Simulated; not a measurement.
# CoTe2 (P-3m1): equation of state

An exercise on one series of results from a longer session: the logs are not shown, and one member is left open.

Method: DFT PBE, scalar-relativistic, plane waves, PAW.

The runs add the D3(BJ) dispersion term to the functional named.

### The system as given

It takes space group P-3m1 (No. 164, trigonal). Conventional cell: a = 3.737 Å, b = 3.737 Å, c = 5.348 Å, α = 90.00°, β = 90.00°, γ = 120.00°. Co (site symmetry -3m) is surrounded by 6 Te at 2.53 Å. Te (site symmetry 3m) is surrounded by 3 Co at 2.53 Å.

As a file:

```
CELL_PARAMETERS angstrom
3.73747 0.00000 0.00000
-1.86874 3.23674 0.00000
0.00000 0.00000 5.34765
ATOMIC_POSITIONS crystal
Co 0.00000 0.00000 0.00000
Te 0.66667 0.33333 0.75247
Te 0.33333 0.66667 0.24753
```

This cell comes from an earlier session at PBE: 21.564 Å³/atom at 0.00 GPa, on a 10×10×6 mesh.

Volume factors to run: 0.980, 1.020, 0.960, 1.040.

Set-up of the first run:

File input.yaml:

```yaml
crystal:
  lattice:
    - [3.7123856026, 0.0, 0.0]
    - [-1.8561928013, 3.2150202405, 0.0]
    - [0.0, 0.0, 5.3117624008]
  atoms:
    - { symbol: Co, position: [0.0, 0.0, 0.0] }
    - { symbol: Te, position: [0.6666666667, 0.3333333333, 0.7524656836] }
    - { symbol: Te, position: [0.3333333333, 0.6666666667, 0.2475343164] }
basis:
  ecutwfc: 420
  ecutrho_ratio: 4
kpoints:
  mp_grid: { grid: [10, 10, 6] }
hamiltonian:
  xc: pbe
  dispersion: d3bj
scf:
  occupations: { method: gaussian, width: 0.05 }
output:
  forces: true
  stress: true
  eigenvalues: true
relax:
  f_tol: 0.01
  max_steps: 40
  cell: { stress_tol: 0.1, fix: [volume] }
```

Launch:

```
$ dft run input.yaml --threads 2 --pin off --max-ram 5120MiB --backend cpu --events-out ev --progress --plain --runs-dir out
```

Among the steps run: Volume × 0.980; Volume × 1.020; At 0.960 of the relaxed volume; Volume × 1.040.

One table of the session follows, with a row left open; its other results are not shown here.

```
volume (Å³/atom)  energy (meV/atom)  pressure (GPa)
          20.701               7.65            2.97
          21.133               1.84            1.35
          21.564               0.00            0.00
          21.995                  ?               ?
          22.426               5.93           -2.08
```

Q: Estimate the row for volume (Å³/atom) = 21.995 from the others.

Worked estimate for «energy (meV/atom)». A straight line through the neighbours (21.564, 0.00) and (22.426, 5.93) gives 0.00 + (5.93 − 0.00) × (21.995 − 21.564) / (22.426 − 21.564) = 2.97; a parabola fitted to 3 rows on both sides gives 1.36.

As computed: energy (meV/atom): 1.57; pressure (GPa): -1.14. In «energy (meV/atom)» the line misses by +1.40 and the parabola by -0.21.

volume (Å³/atom), energy (meV/atom) and a bar:
```
    20.70        7.6 ##############################
    21.13        1.8 #######
    21.56        0.0 
    22.00        1.6 ######
    22.43        5.9 #######################
```

Limits of these values: Spin–orbit coupling is left out, though the cell holds Te; it can open a gap where p bands cross. Warnings in the runs' records: relaxed geometry near dispersion switch.

Wall-clock times with 3 atoms in the input, where recorded: PBE+D3(BJ) fixed-volume relaxation (4 runs), 14 to 21 s each; PBE+D3(BJ) single point, 26 s. They ran on 2 threads of Arm Neoverse V2. This isn't a like-for-like benchmark. The hosts were shared, and the program was a development build.
